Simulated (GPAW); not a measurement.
# InTe (Fm-3m) in GPAW: notebook

The runs below take InTe through band structure, with PBEsol, RPBE, revPBE.

All numbers are computed with GPAW 26.7.0; they aren't measurements. Logs are shortened: lines on timing, memory, paths and dates and some standing lists are left out, and cuts for length are marked. The log counts tension as positive stress, the text compression.

**1. The structure**

The structure is cubic, space group Fm-3m (No. 225). Conventional cell: a = 6.160 Å, b = 6.160 Å, c = 6.160 Å, α = 90.00°, β = 90.00°, γ = 90.00°. Te (site symmetry m-3m) is surrounded by 6 In at 3.08 Å. In (site symmetry m-3m) is surrounded by 6 Te at 3.08 Å.

**2. Band structure, PBEsol**

The input, run.py:

```python
from ase.dft.bandgap import bandgap
from ase.io import read, write
from ase.units import GPa
from gpaw import GPAW, PW, setup_paths

setup_paths.insert(0, '.')

atoms = read('InTe.xyz')

calc = GPAW(mode=PW(600),
            xc='PBEsol',
            kpts={'size': (8, 8, 8), 'gamma': True},
            occupations={'name': 'fermi-dirac', 'width': 0.05},
            nbands=18,
            convergence={'density': 1e-05, 'energy': 1e-05},
            maxiter=150,
            txt='gpaw.txt')
atoms.calc = calc
energy = atoms.get_potential_energy()
forces = atoms.get_forces()
stress = atoms.get_stress()
calc.write('gs.gpw')
write('result.traj', atoms)
print(f'Energy: {energy:.6f} eV')
print('Forces (eV/A):')
print(forces.round(4))
print('Stress (GPa):', (stress / GPa).round(3))
print('Fermi level:', round(calc.get_fermi_level(), 4), 'eV')
print(f'Gap: {bandgap(calc)[0]:.4f} eV, direct: {bandgap(calc, direct=True)[0]:.4f} eV')

path = atoms.cell.bandpath('GXWKGLUWLK,UX', npoints=60, eps=1e-4)
bs_calc = calc.fixed_density(kpts=path, symmetry='off', nbands=30,
                             convergence={'bands': 'CBM+6.0', 'eigenstates': 1e-6}, txt='bands.txt')
bs = bs_calc.band_structure()
bs.write('bs.json')
print(f'Gap on the path: {bandgap(bs_calc)[0]:.4f} eV')
```

The input, InTe.xyz:

```xyz
2
Lattice="0.0000000000 3.0800000000 3.0800000000 3.0800000000 0.0000000000 3.0800000000 3.0800000000 3.0800000000 0.0000000000" Properties=species:S:1:pos:R:3 pbc="T T T"
Te     3.0800000000      3.0800000000      3.0800000000
In     0.0000000000      0.0000000000      0.0000000000
```

Potentials or basis: PAW data sets generated in the run's folder for this functional, pw.

Run with:

```bash
gpaw-setup -f PBEsol In Te
OMP_NUM_THREADS=1 python run.py
```

gpaw.txt:

```text
__  _  _
 | _ |_)|_||  |
 |__||  | ||/\| - 26.7.0

Input parameters:
  mode=PW(ecut=600.0),
  convergence={'density': 1e-05, 'energy': 1e-05},
  kpts=MonkhorstPack(size=(8, 8, 8), gamma=True),
  maxiter=150,
  nbands=18,
  occupations=Occupations(name='fermi-dirac', width=0.05),
  xc=XC(name='PBEsol')

Diagonalizing LCAO Hamiltonian
Converting LCAO to pw mode

                Te

       In

Atoms  # Å, Bohr magnetons
|   | symbol |        x |        y |        z |    initial magnetic moments |
|---|--------|----------|----------|----------|-----------------------------|
| 0 |     Te | 3.080000 | 3.080000 | 3.080000 | ( 0.0000,  0.0000,  0.0000) |
| 1 |     In | 0.000000 | 0.000000 | 0.000000 | ( 0.0000,  0.0000,  0.0000) |

Unit cell  # Å
| periodic |        x |        y |        z |  lengths |    angles |
|----------|----------|----------|----------|----------|-----------|
|      yes | 0.000000 | 3.080000 | 3.080000 | 4.355778 | 60.000000 |
|      yes | 3.080000 | 0.000000 | 3.080000 | 4.355778 | 60.000000 |
|      yes | 3.080000 | 3.080000 | 0.000000 | 4.355778 | 60.000000 |

Number of symmetries: 48
[... 51 lines left out ...]

BZ-sampling:
  Number of BZ points: 512
  Number of IBZ points: 29

  Monkhorst-Pack size: [8, 8, 8]
  Monkhorst-Pack shift: [0.0625, 0.0625, 0.0625]

K-points  # in reciprocal-cell coordinates
|     |                                coordinates |     weight |
|-----|--------------------------------------------|------------|
|   0 | (  0.00000000,   0.00000000,   0.00000000) | 0.00195312 |
|   1 | (  0.12500000,   0.12500000,   0.00000000) | 0.01171875 |
|   2 | (  0.12500000,   0.12500000,   0.12500000) | 0.01562500 |
|   3 | (  0.25000000,   0.12500000,   0.12500000) | 0.02343750 |
|   4 | (  0.25000000,   0.25000000,   0.00000000) | 0.01171875 |
|   5 | (  0.25000000,   0.25000000,   0.12500000) | 0.04687500 |
|   6 | (  0.25000000,   0.25000000,   0.25000000) | 0.01562500 |
|   7 | (  0.37500000,   0.25000000,  -0.37500000) | 0.04687500 |
|   8 | (  0.37500000,   0.25000000,   0.12500000) | 0.04687500 |
|   9 | (  0.37500000,   0.25000000,   0.25000000) | 0.04687500 |
| ... |                                            |            |
|  28 | (  0.50000000,   0.50000000,   0.50000000) | 0.00781250 |

Plane wave coefficients: 1964
Cutoff: 600.0 eV

Spin-components: 1 (collinear spins)
Bands:           18
Projectors:      11
Spin-degeneracy: 2
Datatype:        complex128

Parallelization:
  kpt:    1
  domain: 1
  band:   1

Density:
  Valence electrons: 19.0
  Components: 1
  Grid points: [25 25 25]
  Charge: 0.0  # |e|

Potential:
  Grid points: [25 25 25]

species:
  Te:
    name:    Tellurium
    Z:       52.0
    valence: 6
    core:    46
    charge:  0.0  # [|e|]
    compensation charges:
      type: gauss
      rc: 0.36  # [Å]
      lmax: 2
    cutoffs:
      filter: 2.09  # [Å]
      core: 3.17  # [Å]
    projectors
    | kind |    occ | energy [eV] | rcut [Å] |
    |------|--------|-------------|----------|
    |   5s |  2.000 |     -15.132 |    1.180 |
    |   5p |  4.000 |      -5.970 |    1.196 |
    |    s |        |      12.080 |    1.180 |
    |    p |        |      21.241 |    1.196 |
    |    d |        |       0.000 |    1.238 |

    Using partial waves for Te as LCAO basis

  In:
    name:    Indium
    Z:       49.0
    valence: 13
    core:    36
    charge:  0.0  # [|e|]
    compensation charges:
      type: gauss
      rc: 0.36  # [Å]
      lmax: 2
    cutoffs:
      filter: 2.09  # [Å]
      core: 2.48  # [Å]
    projectors
    | kind |    occ | energy [eV] | rcut [Å] |
    |------|--------|-------------|----------|
    |   5s |  2.000 |      -8.248 |    1.185 |
    |   5p |  1.000 |      -2.521 |    1.244 |
    |   4d | 10.000 |     -18.596 |    1.148 |
    |    s |        |      18.964 |    1.185 |
    |    p |        |      24.691 |    1.244 |
    |    d |        |       8.615 |    1.148 |

    Using partial waves for In as LCAO basis

Reference energy: -344614.517801  # eV

eigensolver:
  PPCG
  Converge bands: occupied
  niter=2

density mixing:
  MSR1-Mixer
  Pratt-step length: 0.05
  Maximum mixing coefficient: 0.75
  Old densities: 10
  SVD Regularization: 0.005
  Good broyden scale: 1.0
  Trust region scale: 1.0
  Backstep threshold: 4.0
  History deletion threshold: 6.0
  Fourier metric: weight=20.0, sigma=0.015

occupation numbers:
  Fermi-Dirac:
    width: 0.0500  # eV

poisson solver:
  ecut: 4800.0  # eV

xc functional:
  name: PBEsol with 2 nearest neighbor stencil

convergence criteria:
- Maximum integral of absolute [dens]ity change: 1e-05 electrons / valence electron
- Maximum [total energy] change in last 3 cyles: 1e-05 eV / valence electron
- Maximum integral of absolute [eigenst]ate change: 4e-08 eV^2 / valence electron
maximum number of iterations: 150

SCF iterations
|iter     | |      energy | eigst |  dens |
|---------|-|-------------|-------|-------|
|iter:   1| |   -7.403649 | -0.29 |       |
|iter:   2| |   -7.396586 | -2.33 | -1.47 |
|iter:   3| |   -7.354387 | -2.49 | -1.50 |
|iter:   4| |   -7.354291 | -3.64 | -2.09 |
|iter:   5| |   -7.354420c| -4.80 | -2.66 |
|iter:   6| |   -7.354432c| -6.04 | -3.21 |
|iter:   7| |   -7.354432c| -7.67c| -4.23 |
|iter:   8| |   -7.354432c| -7.94c| -4.73 |
|iter:   9| |   -7.354432c| -8.75c| -5.94c|

Converged in 9 steps
Energy contributions relative to reference atoms: (reference = -344614.517801)

Energy contributions:
  Kinetic:          19.134443
  Coulomb:         -18.009855
  Zero:              0.278380
  External:          0.000000
  Xc:               -8.752033
  Entropy:          -0.010733
  Spinorbit:         0.000000
  ----------------------------
  Free energy:      -7.359799
  Extrapolated:     -7.354432

dipole moment: (-20.800993, -20.800993, -20.800993)  # |e|*Ang

Fermi level: 6.607
Eigenvalues  # (at kpt = [0.000, 0.000, 0.000])
| band index |      eig [eV] | occ [0-2] |
|------------|---------------|-----------|
|          0 |        -8.018 |     2.000 |
|        ... |               |           |
|          2 |        -7.992 |     2.000 |
|          3 |        -7.992 |     2.000 |
|          4 |        -7.992 |     2.000 |
|          5 |        -6.111 |     2.000 |
|          6 |         4.262 |     2.000 |
|          7 |         4.886 |     2.000 |
[... 8 lines left out ...]
|         16 |        13.610 |     0.000 |
|         17 |        14.642 |     0.000 |

No gap
No difference between direct/indirect transitions

Forces  # eV/Ang
|        x |        y |       z |
|----------|----------|---------|
|  0.00000 |  0.00000 | 0.00000 |  # Te   0
| -0.00000 | -0.00000 | 0.00000 |  # In   1

Stress tensor  # eV/Ang^3
|        x |        y |        z |
|----------|----------|----------|
| 0.001418 | 0.000000 | 0.000000 |
| 0.000000 | 0.001418 | 0.000000 |
| 0.000000 | 0.000000 | 0.001418 |

# Writing to gs.gpw (mode='')
```

Run time: 43 s. Hardware: 1 thread of Intel Xeon Platinum 8375C at 2.90GHz (Ice Lake), shared host; peak memory 0.27 GiB.

Results:

| Item | Value |
| --- | --- |
| Free energy | -7.3598 eV |
| Pressure | -0.2 GPa |
| Band gap along the path | none (metal or under the smearing width) |

Levels at the corners of the path, in eV from the Fermi level:
| point | band 6 | band 7 | band 8 | band 9 | band 10 | band 11 | band 12 | band 13 | band 14 | band 15 |
| --- | --- | --- | --- | --- | --- | --- | --- | --- | --- | --- |
| Γ | -12.72 | -2.35 | -1.72 | -1.72 | -1.72 | 5.18 | 5.18 | 5.18 | 5.46 | 5.46 |
| X | -10.90 | -5.38 | -4.12 | -3.38 | -3.38 | 2.62 | 6.78 | 6.78 | 7.94 | 10.53 |
| W | -10.92 | -5.61 | -4.55 | -4.55 | 0.25 | 2.44 | 5.18 | 5.18 | 8.02 | 8.02 |
| K | -10.97 | -5.85 | -4.94 | -2.84 | -1.54 | 3.90 | 4.65 | 5.68 | 6.65 | 9.12 |
| Γ | -12.72 | -2.35 | -1.72 | -1.72 | -1.72 | 5.18 | 5.18 | 5.18 | 5.46 | 5.46 |
| L | -11.54 | -7.10 | -1.45 | -1.45 | 0.96 | 1.83 | 1.83 | 2.03 | 8.52 | 9.71 |
| U | -10.97 | -5.85 | -4.94 | -2.84 | -1.54 | 3.90 | 4.65 | 5.68 | 6.65 | 9.12 |
| W | -10.92 | -5.61 | -4.55 | -4.55 | 0.25 | 2.44 | 5.18 | 5.18 | 8.02 | 8.02 |
| L | -11.54 | -7.10 | -1.45 | -1.45 | 0.96 | 1.83 | 1.83 | 2.03 | 8.52 | 9.71 |
| K | -10.97 | -5.85 | -4.94 | -2.84 | -1.54 | 3.90 | 4.65 | 5.68 | 6.65 | 9.12 |
| U | -10.97 | -5.85 | -4.94 | -2.84 | -1.54 | 3.90 | 4.65 | 5.68 | 6.65 | 9.12 |
| X | -10.90 | -5.38 | -4.12 | -3.38 | -3.38 | 2.62 | 6.78 | 6.78 | 7.94 | 10.53 |

Caveat: spin-orbit coupling is left out, which moves the levels of the heavy elements.

**3. Band structure, PBEsol, spin-orbit coupling, no magnetisation**

Changes to run.py since step 2:

```diff
@@ -1 +1,2 @@
+import numpy as np
 from ase.dft.bandgap import bandgap
@@ -4,2 +5,3 @@
 from gpaw import GPAW, PW, setup_paths
+from gpaw.spinorbit import soc_eigenstates
 
@@ -7,3 +9,3 @@
 
-atoms = read('InTe.xyz')
+atoms = read('POSCAR')
 
@@ -11,3 +13,3 @@
             xc='PBEsol',
-            kpts={'size': (8, 8, 8), 'gamma': True},
+            kpts={'size': (6, 6, 6), 'gamma': True},
             occupations={'name': 'fermi-dirac', 'width': 0.05},
@@ -36 +38,7 @@
 print(f'Gap on the path: {bandgap(bs_calc)[0]:.4f} eV')
+
+soc = soc_eigenstates(bs_calc, theta=90, phi=0)
+np.savetxt('soc_bands.dat', soc.eigenvalues(), fmt='%.4f')
+mesh = soc_eigenstates('gs.gpw', theta=90, phi=0)
+np.savetxt('soc_mesh.dat', mesh.eigenvalues(), fmt='%.4f')
+print('Fermi level with spin-orbit coupling:', round(mesh.fermi_level, 4), 'eV')
```

The input, POSCAR:

```
InTe
1.0
    0.0000000000      3.0800000000      3.0800000000
    3.0800000000      0.0000000000      3.0800000000
    3.0800000000      3.0800000000      0.0000000000
Te In
1 1
Direct
    0.5000000000      0.5000000000      0.5000000000
    0.0000000000      0.0000000000      0.0000000000
```

Potentials or basis: PAW data sets generated in the run's folder for this functional, pw.

Run with:

```bash
gpaw-setup -f PBEsol In Te
OMP_NUM_THREADS=1 python run.py
```

Wall time 42 s (1 thread of Intel Xeon Platinum 8375C at 2.90GHz (Ice Lake), shared host); peak memory 0.28 GiB.

The run converged. Its results:

* Free energy: -7.3237 eV
* Pressure: -0.4 GPa
* Band gap along the path: none (metal or under the smearing width)

Levels at the corners of the path, in eV from the Fermi level:
```
point  band 16  band 17  band 18  band 19  band 20  band 21  band 22  band 23  band 24  band 25
    Γ    -2.08    -1.13    -1.13    -1.13    -1.13     4.90     4.90     5.70     5.70     5.70
    X    -3.86    -3.38    -3.38    -2.86    -2.86     2.89     2.89     6.64     6.64     7.42
    W    -4.42    -4.18    -4.18     0.50     0.50     2.70     2.70     5.34     5.34     5.55
    K    -4.69    -2.61    -2.61    -1.26    -1.26     4.12     4.12     4.90     4.90     5.98
    Γ    -2.08    -1.13    -1.13    -1.13    -1.13     4.90     4.90     5.70     5.70     5.70
    L    -1.55    -0.89    -0.88     1.19     1.19     1.97     1.97     2.24     2.24     2.31
    U    -4.69    -2.61    -2.61    -1.26    -1.26     4.12     4.12     4.90     4.90     5.98
    W    -4.42    -4.18    -4.18     0.50     0.50     2.70     2.70     5.34     5.34     5.55
    L    -1.55    -0.89    -0.88     1.19     1.19     1.97     1.97     2.24     2.24     2.31
    K    -4.69    -2.61    -2.61    -1.26    -1.26     4.12     4.12     4.90     4.90     5.98
    U    -4.69    -2.61    -2.61    -1.26    -1.26     4.12     4.12     4.90     4.90     5.98
    X    -3.86    -3.38    -3.38    -2.86    -2.86     2.89     2.89     6.64     6.64     7.42
```

Caveat: spin-orbit coupling was added after a scalar SCF, so levels and gaps hold it while energy, forces, pressure and moments don't; this program's spin-orbit splittings come out too wide for heavy elements.

**4. Band structure, RPBE**

The input, run.py:

```python
from ase.dft.bandgap import bandgap
from ase.io import read, write
from ase.units import GPa
from gpaw import GPAW, PW

atoms = read('InTe.xyz')

calc = GPAW(mode=PW(600),
            xc='RPBE',
            kpts={'size': (8, 8, 8), 'gamma': True},
            occupations={'name': 'fermi-dirac', 'width': 0.05},
            nbands=18,
            convergence={'density': 1e-05, 'energy': 1e-05},
            maxiter=150,
            txt='gpaw.txt')
atoms.calc = calc
energy = atoms.get_potential_energy()
forces = atoms.get_forces()
stress = atoms.get_stress()
calc.write('gs.gpw')
write('result.traj', atoms)
print(f'Energy: {energy:.6f} eV')
print('Forces (eV/A):')
print(forces.round(4))
print('Stress (GPa):', (stress / GPa).round(3))
print('Fermi level:', round(calc.get_fermi_level(), 4), 'eV')
print(f'Gap: {bandgap(calc)[0]:.4f} eV, direct: {bandgap(calc, direct=True)[0]:.4f} eV')

path = atoms.cell.bandpath('GXWKGLUWLK,UX', npoints=80, eps=1e-4)
bs_calc = calc.fixed_density(kpts=path, symmetry='off', nbands=30,
                             convergence={'bands': 'CBM+6.0', 'eigenstates': 1e-6}, txt='bands.txt')
bs = bs_calc.band_structure()
bs.write('bs.json')
print(f'Gap on the path: {bandgap(bs_calc)[0]:.4f} eV')
```

InTe.xyz is that of step 2.

Potentials or basis: the program's PAW data sets (release 1.2.1) made for this functional, pw.

Run with:

```bash
OMP_NUM_THREADS=1 python run.py
```

It took 56 s on 1 thread of Intel Xeon Platinum 8375C at 2.90GHz (Ice Lake), shared host; peak memory 0.3 GiB.

Results (log left out):

```yaml
Free_energy: -5.7860 eV
Pressure: 4.3 GPa
Band_gap_along_the_path: none (metal or under the smearing width)
```

Levels at the corners of the path, in eV from the Fermi level:
```tsv
point	band 8	band 9	band 10	band 11	band 12	band 13
Γ	-1.78	-1.78	-1.78	5.23	5.23	5.23
X	-4.07	-3.42	-3.42	2.69	6.82	6.82
W	-4.57	-4.57	0.22	2.48	5.23	5.23
K	-4.95	-2.89	-1.53	3.95	4.65	5.73
Γ	-1.78	-1.78	-1.78	5.23	5.23	5.23
L	-1.52	-1.52	1.06	1.84	1.84	2.06
U	-4.95	-2.89	-1.53	3.95	4.65	5.73
W	-4.57	-4.57	0.22	2.48	5.23	5.23
L	-1.52	-1.52	1.06	1.84	1.84	2.06
K	-4.95	-2.89	-1.53	3.95	4.65	5.73
U	-4.95	-2.89	-1.53	3.95	4.65	5.73
X	-4.07	-3.42	-3.42	2.69	6.82	6.82
```

Caveat: spin-orbit coupling is left out, which moves the levels of the heavy elements.

**5. Band structure, revPBE**

Changes to run.py since step 4:

```diff
@@ -1,3 +1,4 @@
+from ase import Atoms
 from ase.dft.bandgap import bandgap
-from ase.io import read, write
+from ase.io import write
 from ase.units import GPa
@@ -5,6 +6,12 @@
 
-atoms = read('InTe.xyz')
+atoms = Atoms(['Te', 'In'],
+              cell=[[0.0, 3.08, 3.08],
+                    [3.08, 0.0, 3.08],
+                    [3.08, 3.08, 0.0]],
+              scaled_positions=[[0.5, 0.5, 0.5],
+                                [0.0, 0.0, 0.0]],
+              pbc=True)
 
 calc = GPAW(mode=PW(600),
-            xc='RPBE',
+            xc='revPBE',
             kpts={'size': (8, 8, 8), 'gamma': True},
@@ -28,3 +35,3 @@
 
-path = atoms.cell.bandpath('GXWKGLUWLK,UX', npoints=80, eps=1e-4)
+path = atoms.cell.bandpath('GXWKGLUWLK,UX', npoints=60, eps=1e-4)
 bs_calc = calc.fixed_density(kpts=path, symmetry='off', nbands=30,
```

Run with:

```bash
OMP_NUM_THREADS=1 python run.py
```

It took 47 s on 1 thread of Intel Xeon Platinum 8375C at 2.90GHz (Ice Lake), shared host; peak memory 0.27 GiB.

It converged, with:

```yaml
Free_energy: -5.9015 eV
Pressure: 3.8 GPa
Band_gap_along_the_path: none (metal or under the smearing width)
```

Levels at the corners of the path, in eV from the Fermi level:
| point | band 8 | band 9 | band 10 | band 11 | band 12 | band 13 |
| --- | --- | --- | --- | --- | --- | --- |
| Γ | -1.77 | -1.77 | -1.77 | 5.22 | 5.22 | 5.22 |
| X | -4.08 | -3.41 | -3.41 | 2.69 | 6.82 | 6.82 |
| W | -4.57 | -4.57 | 0.22 | 2.48 | 5.23 | 5.23 |
| K | -4.95 | -2.88 | -1.53 | 3.94 | 4.65 | 5.73 |
| Γ | -1.77 | -1.77 | -1.77 | 5.22 | 5.22 | 5.22 |
| L | -1.51 | -1.51 | 1.05 | 1.84 | 1.84 | 2.05 |
| U | -4.95 | -2.88 | -1.53 | 3.94 | 4.65 | 5.73 |
| W | -4.57 | -4.57 | 0.22 | 2.48 | 5.23 | 5.23 |
| L | -1.51 | -1.51 | 1.05 | 1.84 | 1.84 | 2.05 |
| K | -4.95 | -2.88 | -1.53 | 3.94 | 4.65 | 5.73 |
| U | -4.95 | -2.88 | -1.53 | 3.94 | 4.65 | 5.73 |
| X | -4.08 | -3.41 | -3.41 | 2.69 | 6.82 | 6.82 |

Caveat: spin-orbit coupling is left out, which moves the levels of the heavy elements.

**6. Overview**

```tsv
level	potentials or basis	spin	k mesh	band points	spin axis theta (degrees)	spin axis phi (degrees)	soc after scf	pressure (GPa)
PBEsol	PAW data sets generated in the run's folder for this functional, pw	off	8 × 8 × 8	60	-	-	-	-0.2
PBEsol	PAW data sets generated in the run's folder for this functional, pw	SOC, no magnetisation	6 × 6 × 6	60	90	0	second variation	-0.4
RPBE	the program's PAW data sets (release 1.2.1) made for this functional, pw	off	8 × 8 × 8	80	-	-	-	4.3
revPBE	the program's PAW data sets (release 1.2.1) made for this functional, pw	off	8 × 8 × 8	60	-	-	-	3.8
```

Alike in all rows: task band structure; cell as given; cutoff (eV) 600; smearing fermi-dirac 0.05 eV.

Caveats: spin-orbit coupling is left out, which moves the levels of the heavy elements (some runs); spin-orbit coupling was added after a scalar SCF, so levels and gaps hold it while energy, forces, pressure and moments don't (some runs); this program's spin-orbit splittings come out too wide for heavy elements (some runs).

Total energies depend on the potentials used, so only differences within one code and one set of settings carry meaning.
